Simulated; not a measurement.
# GdCd: spin spirals, part 2 of 2

Is the ferromagnetic state of GdCd stable against spirals with wavevectors from Γ to R? The runs shown use LAPW and crystal datasets. Companion runs by PAW are cited.

DFT PBE; a Materials Project cell. «Crystal datasets» are all-electron PAW datasets made for this crystal. The steps go on from the part before.

### Step 5. Exchange couplings and spin waves by the force theorem, crystal datasets

input.yaml

```yaml
crystal:
  lattice:
    - [3.75958674, 0.0, 0.0]
    - [0.0, 3.75958674, 0.0]
    - [0.0, 0.0, 3.75958674]
  atoms:
    - { symbol: Gd, position: [0.5, 0.5, 0.5], spin: -7.1 }
    - { symbol: Cd, position: [0.0, 0.0, 0.0] }
magnetization:
  spin_polarized: true
kpoints:
  mp_grid: { grid: [8, 8, 8] }
  band_path:
    path:
      - [0.0, 0.0, 0.0]
      - [0.0, 0.5, 0.0]
      - [0.5, 0.5, 0.0]
      - [0.0, 0.0, 0.0]
      - [0.5, 0.5, 0.5]
      - [0.0, 0.5, 0.0]
      - [0.5, 0.5, 0.5]
      - [0.5, 0.5, 0.0]
    npoints: 8
scf:
  occupations: { method: fermi_dirac, width: 0.05 }
hamiltonian:
  xc: pbe
  pseudopotentials: { kind: all_electron, datasets: crystal }
output:
  eigenvalues: false
  eigenstates:
    nscf_kmesh: { grid: [8, 8, 8] }
    top_band: c34
    exchange_couplings: { magnetic: [{ species: Gd }] }
```

Launch:

```bash
$ dft run input.yaml --threads 2 --pin off --max-ram 5120MiB --backend cpu --events-out ev --progress --plain --runs-dir out
```

Output:

```text
settings of this run that can trade accuracy for cost: output.eigenvalues: false. Do not mix this run's numbers with those of runs without the same settings; the input reference describes each key
hamiltonian.pseudopotentials.datasets: crystal makes datasets for this crystal and solves the spheres of its atoms anew in each pass: cutoff 310.0 eV, the density's 1240.0 eV; for an error of 0.50 meV an atom under PBE, 1.0 meV for the cell; an energy difference from a run of another recipe may be off by several times the error for the cell, under r2SCAN by more, where some 0.1 meV an atom stays at smaller errors; in a run that uses the all-electron wave functions in the spheres, carries its plane waves along with the cell (elastic.basis: deformed) or is on a recipe of such a run or, without exact exchange, of a hybrid, they include no finite-basis correction of the energy (for plane waves above the cutoff): energies differ from those of runs with it by up to 1.1 meV an atom at a dataset_error of 0.2 meV (4 under r2SCAN), and by more at a larger error or with an open f shell (one dataset_recipe, of a run without it, keeps both alike, but for a hybrid, which always has it); Cd in spheres of 1.376 Å, 20 of its electrons in bands; Gd in spheres of 1.376 Å, 18 of its electrons in bands
Engine: dft
Pseudopotentials: kind: all_electron
Pseudopotential: Gd, paw, valence charge 18, recommended cutoff 310 eV (normal), Koelling and Harmon's equation, gaussian nucleus
Pseudopotential: Cd, paw, valence charge 20, recommended cutoff 310 eV (normal), Koelling and Harmon's equation, gaussian nucleus
Functional definition: PBE
  parameter kappa = 0.804
  parameter beta = 0.06672455060314922
  exchange = pbe_x(kappa = kappa, mu = beta*pi^2/3)
  correlation = pbe_c(beta = beta)
a search for the magnetic state begins, with frozen cores and fixed partial waves. It gives no result and prints no iterations
the search for the magnetic state of this step took 11 SCF iterations with frozen cores. It stayed in its first state, in which the spheres begin
Crystal: 2 atoms, lattice volume = 53.140 Å³
Basis set: ecut = 310 eV, 691 PW (Γ), exchange–correlation on 48×48×48 points (8 copies of the dense FFT grid, shifted against one another)
Bands: 28, of which v1, the nominal top of the filled ones, is band 19 counted from 1 (18 counted from 0)
Symmetry: 48 space group operations
Space group: Pm-3m (ITA 221), of the structure as read, at distance tolerance 3.8e-5 Å
Magnetic group: BNS 221.92 (UNI 1594), of the structure as read, at distance tolerance 3.8e-5 Å
k-points: 35 of 512
Non-local potential: Gd, projectors of the file, l = 0: 2, l = 1: 2, l = 2: 1, l = 3: 2
Non-local potential: Cd, projectors of the file, l = 0: 3, l = 1: 2, l = 2: 2
PAW form: soft (Blöchl's): semilocal exchange-correlation on the pseudo side does not see the compensation charge
PAW one-centre angular grid: Gd, 590 points (default); XC on its mesh's 1837 points in the sphere
PAW one-centre angular grid: Cd, 590 points (default); XC on its mesh's 1869 points in the sphere
Initial density: read from a saved state, or passed on in memory by an earlier SCF of this step, an earlier step, the calling program or the single point that the run made first
Starting moments: Σ|m| = 7.1 μB on 1 of 2 sites; this step starts from the density that it was given
Initial wavefunctions: pseudopotential atomic-orbital guess
Functional: x = pbe(κ = 0.804, μ = 0.2195149727645171), c = pbe(β = 0.06672455060314922)
iter 1 solved again at ethr=4.74e-5 eV; its pass at ethr=1.00e-1 eV (dr2=1.80e-2 eV) is discarded
SCF iter   1: F=—  HF=-458929.417005 eV  |F-HF|=—  |Δ(HF+E_count)|=         —  Δρ=4.88e-3 (↑4.88e-3 ↓3.58e-3)  dr2=1.14e-2  dr2_m=4.07e-3  M=-7.435 μB ∫|m|=7.442 μB  β_m=0.30  ethr=4.74e-5  ⟨swp⟩=4.5  Hψ=11825  notcnv=0
preconditioner: auto → Kerker (q_TF=auto, 2.580 Å⁻¹)  [metal: Δε(μ)=0.043 eV  Ē_g=11.546 eV  σ=0.050 eV  W_gap=0.20  n_scr=18 (ndim 8)  ℏωp=27.0 eV  f_vac=0.000  D(μ)=2.70/eV (n_scr^D=26)]
spin=Collinear: Kerker preconditioning applied to the charge; magnetization (m = ρ↑ − ρ↓) channel mixes plain (no charge-response kernel on spin).
SCF iter   2: F=—  HF=-458929.417516 eV  |F-HF|=—  |Δ(HF+E_count)|=   5.10e-4  Δρ=2.94e-3 (↑2.60e-3 ↓2.94e-3)  dr2=6.01e-3  dr2_m=9.08e-5  M=-7.488 μB ∫|m|=7.495 μB  β_m=0.40  ethr=3.01e-5  ⟨swp⟩=3.1  Hψ=4110  notcnv=0
SCF iter   3: F=—  HF=-458929.420071 eV  |F-HF|=—  |Δ(HF+E_count)|=   2.56e-3  Δρ=1.85e-3 (↑1.44e-3 ↓1.85e-3)  dr2=1.80e-3  dr2_m=1.42e-4  M=-7.472 μB ∫|m|=7.478 μB  β_m=0.62  ethr=1.58e-5  ⟨swp⟩=2.6  Hψ=3757  notcnv=0
SCF iter   4: F=—  HF=-458929.424276 eV  |F-HF|=—  |Δ(HF+E_count)|=   4.20e-3  Δρ=1.04e-3 (↑1.04e-3 ↓4.34e-4)  dr2=1.37e-3  dr2_m=5.55e-5  M=-7.482 μB ∫|m|=7.488 μB  β_m=0.60  ethr=4.74e-6  ⟨swp⟩=3.0  Hψ=4011  notcnv=0
iter 5 solved again at ethr=2.87e-7 eV; its pass at ethr=3.60e-6 eV (dr2=1.09e-4 eV) is discarded
SCF iter   5: F=—  HF=-458929.424228 eV  |F-HF|=—  |Δ(HF+E_count)|=   4.73e-5  Δρ=2.16e-4 (↑2.16e-4 ↓1.48e-4)  dr2=1.06e-4  dr2_m=1.12e-6  M=-7.474 μB ∫|m|=7.481 μB  β_m=0.65  ethr=2.87e-7  ⟨swp⟩=2.4  Hψ=7548  notcnv=0
SCF iter   6: F=—  HF=-458929.424256 eV  |F-HF|=—  |Δ(HF+E_count)|=   2.80e-5  Δρ=1.86e-4 (↑1.86e-4 ↓1.01e-4)  dr2=2.50e-5  dr2_m=4.31e-6  M=-7.470 μB ∫|m|=7.477 μB  β_m=0.82  ethr=2.79e-7  ⟨swp⟩=3.0  Hψ=4092  notcnv=0
SCF iter   7: F=—  HF=-458929.424257 eV  |F-HF|=—  |Δ(HF+E_count)|=   1.08e-6  Δρ=8.07e-5 (↑8.07e-5 ↓3.80e-5)  dr2=3.71e-6  dr2_m=1.06e-6  M=-7.470 μB ∫|m|=7.476 μB  β_m=0.77  ethr=6.58e-8  ⟨swp⟩=2.2  Hψ=3352  notcnv=0
SCF iter   8: F=—  HF=-458929.424257 eV  |F-HF|=—  |Δ(HF+E_count)|=   4.38e-7  Δρ=2.20e-5 (↑2.20e-5 ↓1.03e-5)  dr2=2.08e-7  dr2_m=9.91e-8  M=-7.470 μB ∫|m|=7.476 μB  β_m=0.89  ethr=9.75e-9  ⟨swp⟩=3.0  Hψ=3620  notcnv=0
SCF iter   9: F=-458929.424257 eV  HF=-458929.424257 eV  |F-HF|=1.48e-8  |Δ(HF+E_count)|=   1.98e-8  Δρ=5.01e-6 (↑5.01e-6 ↓2.15e-6)  dr2=1.68e-8  dr2_m=3.47e-9  M=-7.470 μB ∫|m|=7.476 μB  ethr=5.48e-10  ⟨swp⟩=3.0  Hψ=4091  notcnv=0
SCF 1 converged in 9 iterations: F = -458929.424257 eV  dr2 = 1.68e-8
NSCF: frozen V_eff on 57 k-points
NSCF: frozen V_eff on 35 k-points
Exchange couplings: 0 of 2 parts done
Exchange couplings: 1 of 2 parts done
Exchange couplings: 0 of 3 parts done
Exchange couplings: 1 of 3 parts done
Exchange couplings: 2 of 3 parts done
SCF converged after 9 iterations
Magnetization: -7.4700 μB (15.2650 up, 22.7350 down)
Absolute magnetization: 7.4763 μB (∫|ρ↑−ρ↓|)
Spin contamination: 0.0025 ħ² per cell (⟨S²⟩ above its minimum at these occupations)
Per-site moments (μB) at R_I (Å): [(-7.147688279555021, 1.3430577701355877), (-0.02537297988366204, 1.3430577701355877)]
Free energy (F): -458929.424257 eV
Harris-Foulkes:  -458929.424257 eV  (|F-HF|=1.48e-8)
Internal energy: -458929.403555 eV  (E = F + TS)
E sigma→0 (E₀):  -458929.413906 eV
Entropy (-TS):   -0.020702 eV (-10.351 meV/atom)
Past the cutoff: waves up to 1.5 times it would add -0.000339 eV an atom, which no energy here includes
By the cutoff:   a pressure is off by up to 0.016 GPa (6 times that energy over an atom's volume, and 0.004 GPa: a bound that held against runs at twice the plane waves)
Past the cutoffs: a stress includes -0.0002 GPa for waves and charges beyond them
In the spheres:  the bands' charges fall short by 1.7e-6 e at most (sound up to 1e-3)
Fermi energy:    15.199192 eV
--- Per-component energies (eV) ---
  The terms above E_closure are by the made datasets' own strengths, without shells solved beside the bands.
--- Band table (eV; the first three rows and the last of 70) ---
  k-point 0 ↑: bands = ["-87.3814", "-48.4178", "-48.4178", "-48.4178", "-26.9134", "-5.0250", "-5.0250", "-5.0250", "6.5379", "6.5379", "6.7887", "6.7887", "6.7887", "8.7763", "15.6791", "15.6791", "15.6791", "15.6930", "15.6930", "15.6930", "15.7809", "15.9955", "15.9955", "20.1369", "20.1369"]
  k-point 1 ↑: bands = ["-87.3814", "-48.4180", "-48.4178", "-48.4178", "-26.9110", "-5.0769", "-5.0213", "-5.0213", "6.5461", "6.5804", "6.7825", "6.7825", "6.7918", "9.0044", "15.6474", "15.6688", "15.6864", "15.6864", "15.7040", "15.7040", "15.7812", "15.8998", "16.0320", "18.9661", "18.9661"]
  k-point 2 ↑: bands = ["-87.3813", "-48.4184", "-48.4178", "-48.4178", "-26.9054", "-5.1992", "-5.0123", "-5.0123", "6.5659", "6.6828", "6.7679", "6.7679", "6.7993", "9.6593", "14.9959", "15.6500", "15.7029", "15.7029", "15.7233", "15.7399", "15.7399", "15.7819", "16.1175", "17.9460", "17.9460"]
  k-point 34 ↓: bands = ["-87.3940", "-48.4302", "-48.4302", "-48.4302", "-30.0236", "-7.5910", "-7.5910", "-7.5910", "6.6504", "6.6504", "6.6504", "7.0025", "7.0025", "10.4546", "10.5128", "10.5128", "10.5128", "10.5744", "10.5744", "10.5744", "13.3294", "13.3294", "13.3294", "15.3463", "20.1492"]
settings of this run that can trade accuracy for cost: output.eigenvalues: false. Do not mix this run's numbers with those of runs without the same settings; the input reference describes each key
```

Run time: 50 s. Hardware: 2 threads of Intel Xeon Platinum 8488C (Sapphire Rapids), shared host; peak memory 1.3 GiB.

exchange_couplings.tsv, first 14 rows:

```tsv
# site	partner	cell_1	cell_2	cell_3	displacement_x_ang	displacement_y_ang	displacement_z_ang	distance_ang	coupling_mev
# nscf_kmesh_grid = 8 8 8
# n_bands = 53
# mesh_fermi_ev = 1.5199192484208947e1
# occupation_method = fermi_dirac
# smearing_width_ev = 5e-2
# xc_rung = gga
# moments = constrained
# kernel_scale = 9.987244803977553e-1
# constrained_moments_mub = -7.063486764534692e0
# turning_moments_mub = -7.417978437725803e0
# rigid_open_turn_ev = 2.3671965503954284e-2
# field_residual = 9.216289532186455e-3
# moved_by_upper_bands = 1.0748574821010748e-2
# mean_field_moved_by_upper_bands = 2.0830433391632344e-2
# mean_field_temperature_k = 1.3649334872652463e2
0	0	-1	0	0	-3.7595867399999996e0	0e0	0e0	3.7595867399999996e0	2.4647621049515673e0
0	0	0	-1	0	0e0	-3.7595867399999996e0	0e0	3.7595867399999996e0	2.4647621049514368e0
0	0	0	0	-1	0e0	0e0	-3.7595867399999996e0	3.7595867399999996e0	2.4647621049514656e0
0	0	0	0	1	0e0	0e0	3.75958674e0	3.75958674e0	2.4647621049513755e0
0	0	0	1	0	0e0	3.75958674e0	0e0	3.75958674e0	2.4647621049514057e0
0	0	1	0	0	3.75958674e0	0e0	0e0	3.75958674e0	2.4647621049512733e0
0	0	-1	-1	0	-3.7595867399999996e0	-3.7595867399999996e0	0e0	5.316858556626051e0	-2.672142529040142e-1
0	0	-1	0	-1	-3.7595867399999996e0	0e0	-3.7595867399999996e0	5.316858556626051e0	-2.6721425290387113e-1
0	0	-1	0	1	-3.7595867399999996e0	0e0	3.75958674e0	5.316858556626051e0	-2.6721425290374895e-1
0	0	-1	1	0	-3.7595867399999996e0	3.75958674e0	0e0	5.316858556626051e0	-2.6721425290373946e-1
0	0	0	-1	-1	0e0	-3.7595867399999996e0	-3.7595867399999996e0	5.316858556626051e0	-2.672142529037588e-1
0	0	0	-1	1	0e0	-3.7595867399999996e0	3.75958674e0	5.316858556626051e0	-2.6721425290373124e-1
0	0	0	1	-1	0e0	3.75958674e0	-3.7595867399999996e0	5.316858556626051e0	-2.6721425290391343e-1
0	0	0	1	1	0e0	3.75958674e0	3.75958674e0	5.316858556626051e0	-2.6721425290388695e-1
```

magnons.tsv, first 8 rows:

```tsv
# q_1	q_2	q_3	n_points	least_cost_mev	mode	energy_mev	sense
# nscf_kmesh_grid = 8 8 8
# whole_turn_by_bands_mev = 1.6251761831336617e2
# magnetic_atoms = 0
# least_rotation_mev = 2.6327254485436007e0
# least_rotation_q_frac = 0e0 0e0 1.25e-1
# least_rotation_pattern = 1e0 0e0
0e0	0e0	0e0	1	0e0	1	0e0	-1
0e0	0e0	1.25e-1	6	2.6327254485436007e0	1	1.4196457812032892e0	-1
0e0	0e0	2.5e-1	6	9.533959013430042e0	1	5.141001200511958e0	-1
0e0	0e0	3.75e-1	6	1.4154923331154572e1	1	7.632765961770134e0	-1
0e0	0e0	-5e-1	3	1.4667546964162657e1	1	7.909188244369943e0	-1
0e0	1.25e-1	1.25e-1	12	5.552846469572586e0	1	2.9942640120560786e0	-1
0e0	1.25e-1	2.5e-1	24	1.1327361872191593e1	1	6.108058667080368e0	-1
0e0	1.25e-1	3.75e-1	24	1.4500473121608858e1	1	7.819096937711996e0	-1
```

Result: total moment -7.47 μB; site moments Gd1 -7.15, Cd2 -0.03 μB.

### Step 6. All runs together

The PAW rows are taken from companion runs at the same settings.

Free energies are per magnetic atom (1 in the cell), from each method's spiral at q = 0. Moments are those in the frame that turns with the spiral.

| run | method | energy from the method's reference (meV/magnetic atom) | total moment (μB) | largest site moment (μB) | cycles | time |
| --- | --- | --- | --- | --- | --- | --- |
| 0 of Γ–R, q = (0.000, 0.000, 0.000) | LAPW | 0.0 | 7.47 | 7.24 | 16 | 64 s |
| 0.25 of Γ–R, q = (0.125, 0.125, 0.125) | LAPW | 6.2 | 7.41 | 7.24 | 19 | 2.5 min |
| 0.5 of Γ–R, q = (0.250, 0.250, 0.250) | LAPW | 21.4 | 7.17 | 7.19 | 20 | 2.9 min |
| 0 of Γ–R, q = (0.000, 0.000, 0.000) | PAW | 0.0 | 7.47 | 7.15 | 23 | 22 s |
| 0.25 of Γ–R, q = (0.125, 0.125, 0.125) | PAW | 6.2 | 7.41 | 7.15 | 23 | 41 s |
| 0.5 of Γ–R, q = (0.250, 0.250, 0.250) | PAW | 21.6 | 7.17 | 7.11 | 21 | 37 s |
| 0.75 of Γ–R, q = (0.375, 0.375, 0.375) | PAW | 45.9 | 6.81 | 7.03 | 26 | 42 s |
| 1 of Γ–R, q = (0.500, 0.500, 0.500) | PAW | 47.9 | 6.43 | 7.01 | 19 | 39 s |

### Step 7. Results

The summary covers parts 1 to 2.

```
                        quantity               value
lowest of the spirals run (LAPW)  0 of Γ–R, +0.0 meV
     energy at 0.5 of Γ–R (LAPW)           +21.4 meV
 lowest of the spirals run (PAW)  0 of Γ–R, +0.0 meV
        energy at 1 of Γ–R (PAW)           +47.9 meV
```

What this shows: By LAPW the energy rises from q = 0 on, to +21.4 meV a magnetic atom at 0.5 of the way: along this line the ferromagnet is stable. No U acts on the open f shell, so these are results of the method and may differ from the real material's. Other magnetic orders may lie lower; this is the state that the run reached. The k mesh (8×8×8) wasn't tested for convergence.
